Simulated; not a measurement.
**Polymorphs of MgSe**

Theory: DFT PBE, scalar-relativistic, plane waves, PAW. Settings: cutoff 420 eV, Γ-centred meshes no coarser than 0.19 Å⁻¹ for metals and 0.3 Å⁻¹ for insulators (2π included), Gaussian smearing.

Temperature and zero-point effects are left out. Larger cells and other orderings weren't all tried, so the list isn't exhaustive. For metals, differences of a few meV/atom aren't resolved. No run is spin-polarised.

```
#               started from       space group  atoms  V (Å³/atom)  ΔE (meV/atom)  gap on mesh (eV)
1              database cell  P6_3mc (No. 186)      4         26.9              0              2.55
2              database cell   F-43m (No. 216)      2         26.9              5              2.54
3              database cell   Fm-3m (No. 225)      2         20.9             20              1.77
4  CuAu (L1_0) type, changed   Pm-3m (No. 221)      2         20.5            582              0.00
```

The first two are tied within the noise. The first: Space group P6_3mc (No. 186), hexagonal, a = 4.258 Å, c = 6.862 Å. Mg has 4 Se at 2.59–2.60 Å; Se is coordinated by 4 Mg at 2.59–2.60 Å. Its energy against the elements is -1.260 eV/atom. Energies over the elements count from the lowest elemental structures computed at the same level, with no empirical corrections.

```xyz
4
Lattice="4.2579 0.0000 0.0000 -2.1289 3.6874 0.0000 0.0000 0.0000 6.8624" Properties=species:S:1:pos:R:3 pbc="T T T"
Mg    2.1289    1.2291    3.4174
Mg    0.0000    2.4583    6.8486
Se    0.0000    2.4583    2.5873
Se    2.1289    1.2291    6.0185
```

The second: Space group F-43m (No. 216), cubic, a = 5.995 Å. Mg is coordinated by 4 Se at 2.60 Å; Se has 4 Mg at 2.60 Å.

Time and hardware: 15 of the runs behind this (inputs of 2 to 4 atoms) took 2.4 to 93 s of wall time each (median 7.8 s), on 1 to 2 threads of various AMD EPYC, Arm Neoverse and Intel Xeon processors (where recorded). Some hosts were shared, and the program was a development build.
